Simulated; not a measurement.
Relax this structure to zero stress and force, keeping its symmetry:

```cif
data_structure
_symmetry_space_group_name_H-M 'Pm-3m'
_symmetry_Int_Tables_number 221
_cell_length_a 3.9110
_cell_length_b 3.9110
_cell_length_c 3.9110
_cell_angle_alpha 90.000
_cell_angle_beta 90.000
_cell_angle_gamma 90.000
_cell_volume 59.82
loop_
_atom_site_label
_atom_site_type_symbol
_atom_site_symmetry_multiplicity
_atom_site_Wyckoff_symbol
_atom_site_fract_x
_atom_site_fract_y
_atom_site_fract_z
_atom_site_occupancy
Hf1 Hf 1 a 0.00000 0.00000 0.00000 1
Rh1 Rh 3 c 0.00000 0.50000 0.50000 1
```

Computed with DFT PBE, scalar-relativistic, plane waves, PAW.

Plane waves to 420 eV, a k mesh through Γ of 12×12×12 on the computed 4-atom cell and Gaussian smearing (0.10 eV); no spin polarisation.

Problem. What does it relax to?

Solution. The volume increases by 0.41 Å³/atom to 15.36 Å³/atom, and the energy falls by 7.7 meV/atom. Final structure:
```cif
data_structure
_symmetry_space_group_name_H-M 'Pm-3m'
_symmetry_Int_Tables_number 221
_cell_length_a 3.9462
_cell_length_b 3.9462
_cell_length_c 3.9462
_cell_angle_alpha 90.000
_cell_angle_beta 90.000
_cell_angle_gamma 90.000
_cell_volume 61.45
loop_
_atom_site_label
_atom_site_type_symbol
_atom_site_symmetry_multiplicity
_atom_site_Wyckoff_symbol
_atom_site_fract_x
_atom_site_fract_y
_atom_site_fract_z
_atom_site_occupancy
Hf1 Hf 1 a 0.00000 0.00000 0.00000 1
Rh1 Rh 3 c 0.00000 0.50000 0.50000 1
```

Spin–orbit coupling is left out, which can shift energies with elements as heavy as these.

Timing: a run of the PBE cell relaxation behind this (4 atoms in its input) took 2.8 min of wall time on one thread of Intel Xeon at 2.5 GHz (Skylake/Cascade Lake), with a peak memory of 0.5 GiB. Launch command: `dft run input.yaml --threads 1 --pin off --max-ram 2560MiB --backend cpu --events-out ev --progress --plain --runs-dir out`. The host was shared, and the program was a development build.
